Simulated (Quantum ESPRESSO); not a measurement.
Runs of Quantum ESPRESSO 7.5 on HgS. It takes space group F-43m (No. 216, cubic). The conventional cell has a = 5.852 Å, b = 5.852 Å, c = 5.852 Å, α = 90.00°, β = 90.00°, γ = 90.00°. Hg (site symmetry -43m) has 4 S at 2.53 Å as nearest neighbours. Around S (site symmetry -43m) lie 4 Hg at 2.53 Å. Measurements of this composition are mostly on another form, of space group No. 152.

| task | level | potentials or basis | spin | cell | cutoff (eV) | smearing | dos occupations | other keys | gap on the mesh (eV) | pressure (GPa) |
| --- | --- | --- | --- | --- | --- | --- | --- | --- | --- | --- |
| single point | BP86+D3 | SSSP 1.3 efficiency PBE | off | as given | 816 | fixed | - | - | none | (b) |
| single point | PBEsol | GBRV 1.5 PBE | off | as given | 612 | cold 0.2 eV | - | diagonalization = cg; startingwfc = random | none | 1.1 |
| projected density of states | AM05 | PseudoDojo 0.4.1 SR PBE standard | off | as given | 898 | fixed | tetrahedra_opt | - | none | (a) |
| single point | PBEint+D2 | PseudoDojo 0.4 FR PBE stringent | SOC, no magnetisation | volume scaled by 1.04 | 1225 | methfessel-paxton 0.05 eV | - | - | 0.10 | -5.8 |
| real-space fields | PW91 | PseudoDojo 0.5 SR PBE standard | off | cell strained at random at fixed volume | 1225 | cold 0.05 eV | - | - | 0.05 | 4.3 |

Alike in all rows: k mesh 8 × 8 × 8.

Problem. Estimate the missing entries.

Solution. (a) 1.4; (b) -1.1.

Caveats: the potentials were made for another functional, which shifts forces and pressure; this smearing can shift energies of a crystal with a gap (some runs); pairwise dispersion overbinds metals, which lowers pressure and volume (some runs); D2 keeps the scale fitted for PBE (some runs); spin-orbit coupling is left out, which moves the levels of the heavy elements (some runs).

A k mesh can miss the band edges, and rows without SOC leave out spin-orbit coupling on Hg.

A gap of «none» marks a metal or a gap under the smearing width.

The runs don't all hold the same shells in valence.

Runs at the PBE level aren't shown here.

Cost: 5 timed runs behind this (inputs of 2 atoms) took 42 s to 7.5 min of wall time each (median 1.7 min), on one thread of Arm Neoverse V1. For example: BP86+D3 single point, 42 s; PBEsol single point, 44 s; PBEint+D2 single point with spin-orbit coupling, 4.4 min. This isn't a like-for-like benchmark. The hosts were shared, so the times are rough.
